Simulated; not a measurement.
Method: DFT PBE, scalar-relativistic, plane waves, PAW. All cells share a 420 eV cutoff and Γ-centred k meshes spaced at most about 0.3 Å⁻¹ (2π included). No spin polarisation.

Temperature and zero-point effects are left out.

Question: Order these relaxed structures of PbO by energy, lowest first, with the energy over the lowest of them.
A.

```xyz
8
Lattice="12.7707 0.0000 0.0000 0.0000 3.5882 0.0000 0.0000 0.0000 3.7638" Properties=species:S:1:pos:R:3 pbc="T T T"
Pb    1.8268    0.8971    0.7200
Pb   10.9439    2.6912    3.0438
Pb    4.5585    2.6912    2.6019
Pb    8.2121    0.8971    1.1619
O    10.4161    0.8971    1.6219
O     2.3546    2.6912    2.1419
O     8.7399    2.6912    3.5038
O     4.0307    0.8971    0.2600
```

B.

```xyz
2
Lattice="0.0000 2.8321 2.8321 2.8321 0.0000 2.8321 2.8321 2.8321 0.0000" Properties=species:S:1:pos:R:3 pbc="T T T"
Pb    0.0000    0.0000    0.0000
O     4.2481    4.2481    4.2481
```

C.

```xyz
4
Lattice="4.0559 0.0000 0.0000 0.0000 4.0559 0.0000 0.0000 0.0000 5.5942" Properties=species:S:1:pos:R:3 pbc="T T T"
Pb    0.0000    2.0279    1.1909
Pb    2.0279    0.0000    4.4033
O     0.0000    0.0000    0.0000
O     2.0279    2.0279    0.0000
```

D.

```xyz
2
Lattice="0.0000 2.6321 2.6321 2.6321 0.0000 2.6321 2.6321 2.6321 0.0000" Properties=species:S:1:pos:R:3 pbc="T T T"
Pb    0.0000    0.0000    0.0000
O     2.6321    2.6321    2.6321
```

Answer: C (0 meV/atom), A (43 meV/atom), D (190 meV/atom), B (206 meV/atom). Forms: C litharge type, P4/nmm; A Pnma; D rock salt type, Fm-3m; B zinc blende type, F-43m. Counting O atoms around Pb (those within 1.25 times the shortest such distance or 1.15 times the sum of covalent radii; the shortest distance is added where it is long for a bond): C has Pb 4; A has Pb 3; D has Pb 6 from 2.6 Å; B has Pb 4. Origin: A, B and D, invented; C, reached from a measured cell (COD), among other starts.

Weakly bound directions are ill-defined at this level, which has no dispersion term (P4/nmm, Pnma), and this can change margins and order among such cells. Spin–orbit coupling, which can matter for Pb, is left out. Cells relaxed within their symmetry can be saddle points. Some types were kept out of the candidates beforehand, so the set may lack a known form.
